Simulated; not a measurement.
La18Al7: frames of a relaxation, Al_i, charge +0, atoms relaxed at the host's cell

Computed with a plane-wave PAW code (scalar-relativistic, PAW set soft_2): PBEsol, no spin polarisation, 420 eV cutoff, k-mesh 3×3×3.

Positions in Å and forces in eV/Å; free energies count from the last frame.

```
25
Lattice="-3.538 -6.129 -5.373 -3.538 6.129 -5.373 7.077 0.000 -5.373" Properties=species:S:1:pos:R:3:forces:R:3 pbc="T T T" step=1 dE=6.446eV
Al    3.618    2.078   -6.673   -1.031   -0.619   -0.919
Al    0.000   -4.086   -6.716    0.113    0.025    0.079
Al   -3.538    2.043   -6.716    0.067    0.068    0.036
Al    0.000    4.086   -9.403   -0.052   -0.064   -0.045
Al   -3.538   -2.043   -9.403   -0.111   -0.003   -0.155
Al    3.609   -2.010   -9.482    0.906    0.660    1.263
La    0.000    2.220   -6.716    0.037   -0.048   -0.023
La   -3.554   -3.844   -6.672    6.018   -3.101   -5.023
La    0.000    2.220  -12.089   -0.041   -0.068   -0.015
La   -1.923   -1.110  -12.089    0.095    0.050   -0.008
La   -1.923   -1.110   -6.716    0.086    0.014   -0.114
La    5.154   -1.110   -6.716    0.033    0.136   -0.061
La   -1.616    5.019   -6.716   -0.161    0.040    0.021
La    1.935   -1.124  -12.097   -0.033    4.217   -2.966
La    1.923   -1.110   -6.716   -0.040   -0.114   -0.101
La    3.538    3.909   -9.403    0.045    0.097    0.032
La   -0.053   -2.310   -9.457   -3.005    1.652    2.358
La    0.000   -2.220   -4.030    0.036    0.049    0.022
La    1.923    1.110   -9.403   -0.034   -0.053    0.089
La    1.923    1.110   -4.030    0.035    0.009   -0.057
La   -5.154    1.110   -9.403   -0.144    0.032   -0.038
La   -1.923    1.110   -4.030    0.088    0.032   -0.023
La    1.658   -4.983   -9.424   -0.577   -5.243    3.784
La   -1.923    1.110   -9.403    0.163   -0.051   -0.022
Al    1.909   -3.100  -10.738   -2.491    2.282    1.886
```

```
25
Lattice="-3.538 -6.129 -5.373 -3.538 6.129 -5.373 7.077 0.000 -5.373" Properties=species:S:1:pos:R:3:forces:R:3 pbc="T T T" step=5 dE=0.176eV
Al    3.553    2.077   -6.811   -0.070   -0.031    0.001
Al    0.039   -4.078   -6.665   -0.022    0.020   -0.032
Al   -3.592    2.068   -6.785   -0.050   -0.039   -0.011
Al    0.028    4.019   -9.348    0.046    0.036    0.010
Al   -3.599   -2.043   -9.485    0.033   -0.010    0.057
Al    3.733   -1.919   -9.227    0.066    0.088    0.044
La    0.037    2.101   -6.745    0.035    0.004    0.037
La   -3.250   -4.182   -7.158    0.023   -0.037   -0.120
La   -0.021    2.256  -11.969    0.027    0.005   -0.046
La   -1.859   -1.217  -11.998    0.068    0.007    0.001
La   -2.075   -1.199   -6.671   -0.076   -0.054   -0.050
La    5.147   -0.892   -6.650    0.074    0.041   -0.038
La   -1.624    4.959   -6.730    0.066    0.024    0.007
La    1.775   -0.756  -12.495   -0.015    0.075   -0.146
La    1.946   -1.134   -6.615   -0.062    0.032    0.021
La    3.549    3.875   -9.554   -0.051   -0.016    0.028
La   -0.318   -2.008   -9.073   -0.061    0.039    0.093
La    0.019   -2.100   -4.001   -0.036   -0.016   -0.063
La    1.972    0.906   -9.405   -0.040   -0.048    0.020
La    2.094    1.177   -4.114    0.093    0.016    0.016
La   -5.296    1.273   -9.527   -0.085   -0.038    0.027
La   -1.923    1.130   -4.168    0.049   -0.020    0.030
La    1.729   -5.449   -8.997   -0.020   -0.079    0.120
La   -1.941    1.141   -9.403   -0.042   -0.016   -0.012
Al    1.923   -3.040  -10.646    0.049    0.017    0.006
```

```
25
Lattice="-3.538 -6.129 -5.373 -3.538 6.129 -5.373 7.077 0.000 -5.373" Properties=species:S:1:pos:R:3:forces:R:3 pbc="T T T" step=14 dE=0.000eV
Al    3.736    2.202   -6.969    0.008   -0.023    0.017
Al   -0.062   -3.956   -6.564   -0.013    0.011   -0.004
Al   -3.664    1.968   -6.801   -0.006   -0.003    0.003
Al   -0.011    4.102   -9.313   -0.001   -0.013    0.000
Al   -3.476   -2.155   -9.499   -0.001    0.008    0.001
Al    3.542   -1.715   -9.110   -0.002   -0.010   -0.004
La   -0.263    2.081   -6.875   -0.012    0.014   -0.022
La   -3.097   -4.550   -7.456   -0.007    0.006    0.013
La   -0.043    2.361  -11.942    0.003    0.010    0.002
La   -1.709   -1.438  -11.972    0.003    0.008    0.001
La   -2.230   -1.356   -6.626   -0.006    0.007    0.003
La    5.156   -0.710   -6.521    0.013   -0.008   -0.025
La   -1.457    5.172   -6.598    0.002   -0.025    0.006
La    1.789   -0.929  -12.557   -0.021   -0.001    0.000
La    1.717   -1.168   -6.494    0.016    0.015    0.027
La    3.321    3.924   -9.684   -0.001    0.005    0.007
La    0.001   -2.023   -9.135    0.008    0.029   -0.002
La    0.002   -2.046   -3.872    0.008    0.002   -0.025
La    1.936    1.094   -9.364   -0.003    0.004    0.012
La    2.303    1.307   -4.314    0.009   -0.020   -0.015
La   -5.543    1.419   -9.479    0.000    0.007    0.005
La   -1.798    1.199   -4.243   -0.001   -0.013    0.007
La    1.694   -5.431   -8.661   -0.001   -0.012   -0.002
La   -2.070    0.974   -9.443    0.005   -0.008   -0.005
Al    2.271   -3.361  -10.745   -0.002    0.009    0.000
```

Wall times: PBEsol single point (24 atoms), 2.1 s; PBEsol cell relaxation (8 atoms), 7.4 s; PBEsol relaxation (25 atoms), 2.4 min. They ran on 8 threads of AMD EPYC 9R45 (Zen 5). Launch command: `dft run input.yaml --threads 8 --pin off --max-ram 14336MiB --backend cpu --events-out ev --progress --plain --runs-dir out`. The times give a sense of scale, and aren't a controlled comparison. The machines were shared, so the times are rough. The program was a development build.
